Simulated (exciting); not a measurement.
# ZrS (Fm-3m) in exciting: single point with PBE

Aim: the single point of ZrS with PBE.

Program: exciting sodium. These are calculated values, not measurements. Logs are shortened: lines on timing, memory, paths and dates and some standing lists are left out, and cuts for length are marked.

## Step 1: The structure

The structure is cubic, space group Fm-3m (No. 225). Conventional cell: a = 5.250 Å, b = 5.250 Å, c = 5.250 Å, α = 90.00°, β = 90.00°, γ = 90.00°. Around Zr (site symmetry m-3m) lie 6 S at 2.62 Å. Around S (site symmetry m-3m) lie 6 Zr at 2.62 Å.

## Step 2: Single point, PBE

Contents of input.xml:

```xml
<input>
  <title>ZrS</title>
  <structure speciespath="./" tshift="false">
    <crystal scale="1">
      <basevect>0.000000000000 4.960531077143 4.960531077143</basevect>
      <basevect>4.960531077143 0.000000000000 4.960531077143</basevect>
      <basevect>4.960531077143 4.960531077143 0.000000000000</basevect>
    </crystal>
    <species speciesfile="Zr.xml" rmt="2.3">
      <atom coord="0.000000000000 0.000000000000 0.000000000000"/>
    </species>
    <species speciesfile="S.xml" rmt="1.9">
      <atom coord="0.500000000000 0.500000000000 0.500000000000"/>
    </species>
  </structure>
  <groundstate do="fromscratch" ngridk="9 9 9" rgkmax="7.5" gmaxvr="14" lmaxapw="10" lmaxmat="10" lmaxvr="8" xctype="GGA_PBE" stype="Gaussian" swidth="0.00040424" nempty="14" ValenceRelativity="iora*" epsengy="1e-05" epspot="1e-05" maxscl="60" tforce="true" outputlevel="high"/>
</input>
```

Potentials or basis: all-electron LAPW+lo, shipped species files, valence relativity iora*.

Run with:

```bash
> OMP_NUM_THREADS=1 exciting_smp
```

INFO.OUT:

```text
================================================================================
EXCITING SODIUM started
[... 10 lines left out ...]

 Lattice vectors (cartesian) :
      0.0000000000      4.9605310771      4.9605310771
      4.9605310771      0.0000000000      4.9605310771
      4.9605310771      4.9605310771      0.0000000000

 Reciprocal lattice vectors (cartesian) :
     -0.6333178050      0.6333178050      0.6333178050
      0.6333178050     -0.6333178050      0.6333178050
      0.6333178050      0.6333178050     -0.6333178050

 Unit cell volume                           :     244.1262724785
 Brillouin zone volume                      :       1.0160734071

 Species :    1 (Zr)
     parameters loaded from                 :    Zr.xml
     name                                   :    zirconium
     nuclear charge                         :     -40.00000000
     electronic charge                      :      40.00000000
     atomic mass                            :  166291.17910000
     muffin-tin radius                      :       2.30000000
     # of radial points in muffin-tin       :     400

     atomic positions (lattice) :
       1 :   0.00000000  0.00000000  0.00000000

 Species :    2 (S)
     parameters loaded from                 :    S.xml
     name                                   :    sulphur
     nuclear charge                         :     -16.00000000
     electronic charge                      :      16.00000000
     atomic mass                            :   58452.74216000
     muffin-tin radius                      :       1.90000000
     # of radial points in muffin-tin       :     300

     atomic positions (lattice) :
       1 :   0.50000000  0.50000000  0.50000000

 Total number of atoms per unit cell        :       2

 Spin treatment                             :    spin-unpolarised

 Number of Bravais lattice symmetries       :      48
 Number of crystal symmetries               :      48

 k-point grid                               :       9    9    9
 Total number of k-points                   :      35
 k-point set is reduced with crystal symmetries

 R^MT_min * |G+k|_max (rgkmax)              :       7.50000000
 Species with R^MT_min                      :       2 (S)
 Maximum |G+k| for APW functions            :       3.94736842
 Maximum |G| for potential and density      :      14.00000000
 Polynomial order for pseudochg. density    :       9

 G-vector grid sizes                        :      32    32    32
 Total number of G-vectors                  :   11311

 Maximum angular momentum used for
     APW functions                          :      10
     computing H and O matrix elements      :      10
     potential and density                  :       8
     inner part of muffin-tin               :       2

 Total nuclear charge                       :     -56.00000000
 Total electronic charge                    :      56.00000000
 Total core charge                          :      38.00000000
 Total valence charge                       :      18.00000000

 Effective Wigner radius, r_s               :       1.01339625

 Number of empty states                     :      14
 Total number of valence states             :      24

 Maximum Hamiltonian size                   :     282
 Maximum number of plane-waves              :     265
 Total number of local-orbitals             :      17

 Exchange-correlation type                  :      20
     Perdew-Burke-Ernzerhof, Phys. Rev. Lett. 77, 3865 (1996)
     Generalised gradient approximation (GGA)

 Smearing scheme                            :    Gaussian
 Smearing width                             :       0.00040424

 Using multisecant Broyden potential mixing
[... 6 lines left out ...]
* Groundstate module started                                                   *
********************************************************************************
 Output level for this task is set to high

++++++++++++++++++++++++++++++++++++++++++++++++++++++++++++++++++++++++++++++++
[... 5 lines left out ...]
+ SCF iteration number :    1                                                  +
++++++++++++++++++++++++++++++++++++++++++++++++++++++++++++++++++++++++++++++++
 Total energy                               :     -3996.73350064
 _______________________________________________________________
 Fermi energy                               :         0.41831676
 Kinetic energy                             :      4121.59434761
 Coulomb energy                             :     -7978.25928322
 Exchange energy                            :      -137.36912577
 Correlation energy                         :        -2.69943925
 Sum of eigenvalues                         :     -2349.72433528
 Effective potential energy                 :     -6471.31868289
 Coulomb potential energy                   :     -6289.06699560
 xc potential energy                        :      -182.25168729
 Hartree energy                             :      1263.17827332
 Electron-nuclear energy                    :     -8815.42354224
 Nuclear-nuclear energy                     :      -426.01401430
 Madelung energy                            :     -4833.72578542
 Core-electron kinetic energy               :         0.00000000

 DOS at Fermi energy (states/Ha/cell)       :       167.51765254

 Electron charges :
     core                                   :        38.00000000
     core leakage                           :         0.00054390
     valence                                :        18.00000000
     interstitial                           :         5.08866361
     charge in muffin-tin spheres :
                  atom     1    Zr          :        37.10637077
                  atom     2     S          :        13.80496562
     total charge in muffin-tins            :        50.91133639
     total charge                           :        56.00000000
[... 502 lines left out ...]
 Coulomb energy                             :     -7978.31960554
 Exchange energy                            :      -137.37952215
 Correlation energy                         :        -2.70181205
 Sum of eigenvalues                         :     -2349.94284295
 Effective potential energy                 :     -6469.82875218
 Coulomb potential energy                   :     -6287.55904731
 xc potential energy                        :      -182.26970487
 Hartree energy                             :      1264.74654394
 Electron-nuclear energy                    :     -8817.05213518
 Nuclear-nuclear energy                     :      -426.01401430
 Madelung energy                            :     -4834.54008189
 Core-electron kinetic energy               :         0.00000000

 DOS at Fermi energy (states/Ha/cell)       :       167.50997358

 Electron charges :
     core                                   :        38.00000000
     core leakage                           :         0.00054384
     valence                                :        18.00000000
     interstitial                           :         5.08811127
     charge in muffin-tin spheres :
                  atom     1    Zr          :        37.26175467
                  atom     2     S          :        13.65013406
     total charge in muffin-tins            :        50.91188873
     total charge                           :        56.00000000

 RMS change in effective potential (target) :  0.101082E-06  ( 0.100000E-04)
 Absolute change in total energy   (target) :  0.473686E-06  ( 0.100000E-04)
 Charge distance                   (target) :  0.186982E-07  ( 0.100000E-04)
 Abs. change in max-nonIBS-force   (target) :   0.00000      ( 0.500000E-04)

++++++++++++++++++++++++++++++++++++++++++++++++++++++++++++++++++++++++++++++++
| Convergency criteria checked for the last 2 iterations                       +
| Convergence targets achieved. Performing final SCF iteration                 +
++++++++++++++++++++++++++++++++++++++++++++++++++++++++++++++++++++++++++++++++
 Total energy                               :     -3998.51502326
 _______________________________________________________________
 Fermi energy                               :         0.42027028
 Kinetic energy                             :      4119.88591097
 Coulomb energy                             :     -7978.31960031
 Exchange energy                            :      -137.37952187
 Correlation energy                         :        -2.70181205
 Sum of eigenvalues                         :     -2349.94284291
 Effective potential energy                 :     -6469.82875388
 Coulomb potential energy                   :     -6287.55904936
 xc potential energy                        :      -182.26970452
 Hartree energy                             :      1264.74653664
 Electron-nuclear energy                    :     -8817.05212265
 Nuclear-nuclear energy                     :      -426.01401430
 Madelung energy                            :     -4834.54007563
 Core-electron kinetic energy               :         0.00000000

 DOS at Fermi energy (states/Ha/cell)       :       167.50996702

 Electron charges :
     core                                   :        38.00000000
     core leakage                           :         0.00054384
     valence                                :        18.00000000
     interstitial                           :         5.08811127
     charge in muffin-tin spheres :
                  atom     1    Zr          :        37.26175464
                  atom     2     S          :        13.65013409
     total charge in muffin-tins            :        50.91188873
     total charge                           :        56.00000000

++++++++++++++++++++++++++++++++++++++++++++++++++++++++++++++++++++++++++++++++
+ Self-consistent loop stopped                                                 +
++++++++++++++++++++++++++++++++++++++++++++++++++++++++++++++++++++++++++++++++
 STATE.OUT is written

--------------------------------------------------------------------------------
- Writing atomic positions and forces                                          -
--------------------------------------------------------------------------------

 Atomic positions (lattice) :
 atom     1  Zr  :     0.00000000    0.00000000    0.00000000
 atom     2   S  :     0.50000000    0.50000000    0.50000000

 Total atomic forces including IBS (cartesian) :
 atom     1  Zr  :    -0.00000000   -0.00000000    0.00000000
 atom     2   S  :     0.00000000    0.00000000    0.00000000

 Atomic force components including IBS (cartesian) :
 atom     1  Zr  :     0.00000000   -0.00000000    0.00000000   HF force
                 :     0.00000000   -0.00000000    0.00000000   core correction
                 :     0.00000000   -0.00000000   -0.00000000   IBS correction
 atom     2   S  :    -0.00000000    0.00000000   -0.00000000   HF force
                 :    -0.00000000    0.00000000   -0.00000000   core correction
                 :    -0.00000000    0.00000000    0.00000000   IBS correction

********************************************************************************
* Groundstate module stopped                                                   *
********************************************************************************

================================================================================
| EXCITING SODIUM stopped                                                      =
================================================================================
```

It took 56 s on 1 thread of Arm Neoverse V2, shared host; peak memory 0.13 GiB.

Results:

- Free energy: -108805.1371 eV
- Band gap on the k mesh: none (metal or under the smearing width)
- All electrons inside the program's atomic spheres: Zr 37.26; S 13.65 (radii Zr 2.3, S 1.9 bohr)

Levels at points of the mesh, in eV from the Fermi level:
```csv
k point,band 6,band 7,band 8,band 9,band 10,band 11,band 12,band 13
"(0.00, 0.00, 0.00)",-3.53,-3.53,-3.53,-1.32,-1.32,-1.32,-0.65,-0.65
```
